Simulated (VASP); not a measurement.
**NbRh: equation of state with PBEsol**

NbRh:

```
Rh Nb
1.0
     2.83652    0.00000    0.00000
     0.00000    2.83652    0.00000
     0.00000    0.00000    3.80478
Rh Nb
1 1
Cartesian
  1.4183 1.4183 1.9024
  2.8365 0.0000 0.0000
```

```json
{
 "Program": "VASP 6.6.1",
 "Task": "equation of state",
 "Functional": "PBEsol",
 "Potentials or basis": "VASP PAW PBE potentials, release 64 (Rh_pv, Nb_sv)",
 "Cutoff": "520 eV",
 "k mesh": "8 × 8 × 6",
 "Occupations": "fermi-dirac, width 0.05 eV",
 "Spin": "no spin polarisation"
}
```

```
Equilibrium volume                        : 15.32 Å³/atom
Bulk modulus at fixed shape and positions : 243 GPa
Pressure derivative of the bulk modulus   : 4.4 (rough: it moves with the points fitted)
```

Energy against volume, from the lowest point:
| volume (Å³/atom) | energy (meV/atom) |
| --- | --- |
| 14.694 | 20.83 |
| 15.000 | 5.21 |
| 15.306 | 0.00 |
| 15.613 | 4.14 |
| 15.919 | 16.65 |

All runs of the series together: 120 s on 1 thread of Intel(R) Xeon(R) Platinum 8488C (Sapphire Rapids), on a shared host.

Caveat: the cell was scaled at fixed shape and fractional positions, which overstates the stiffness of a crystal with free parameters, most of all of layers and chains; the PAW data sets were made with another functional, which shifts forces and pressure a little.
